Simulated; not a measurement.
LuBi:

```
CELL_PARAMETERS angstrom
0.00000 3.10197 3.10197
3.10197 0.00000 3.10197
3.10197 3.10197 0.00000
ATOMIC_POSITIONS crystal
Bi 0.00000 0.00000 0.00000
Lu 0.50000 0.50000 0.50000
```

The cell comes from a database or a generator and needn't be the stable form of this composition.

| Quantity | Value |
| --- | --- |
| Program | unnamed code |
| Task | single point |
| Functional | PBEsol |
| Potentials or basis | all-electron LAPW, scalar-relativistic |
| Cutoff | 216 eV (chosen from the basis error) |
| Basis error allowed | 0.001 eV/atom |
| k mesh | 8 × 8 × 8 |
| Occupations | fermi-dirac, width 0.05 eV |
| Spin | no spin polarisation |

On this cell: pressure -1.9 GPa; largest force zero by symmetry; band gap on the k mesh none (metal or under the smearing width).

The same run follows on a disturbed copy (atoms moved at random, drawn with an rms of 0.05 Å):

```
CELL_PARAMETERS angstrom
0.00000 3.10197 3.10197
3.10197 0.00000 3.10197
3.10197 3.10197 0.00000
ATOMIC_POSITIONS crystal
Bi 0.01135 0.99425 0.99704
Lu 0.50990 0.50684 0.49085
```

Problem. What does the disturbed cell give?

Solution. The energy (extrapolated to zero smearing) moves by +2.3 meV/atom; pressure -1.9 GPa; largest force 0.201 eV/Å; band gap on the k mesh none (metal or under the smearing width).

Forces on the atoms (eV/Å):
```
Bi   0.086 -0.102  0.150
Lu  -0.086  0.102 -0.150
```

Caveats: spin-orbit coupling is left out, which moves the levels of the heavy elements.

Run times: of two timed runs behind this (PBEsol single point; inputs of 2 atoms), the shorter needed 16 s of wall time and the longer 3.9 min, on one thread of Arm Neoverse V1. Launch command: `dft run input.yaml --threads 1 --pin off --max-ram 3072MiB --backend cpu --events-out ev --progress --plain --runs-dir out`. The hosts were shared with other jobs. The program was a development build.
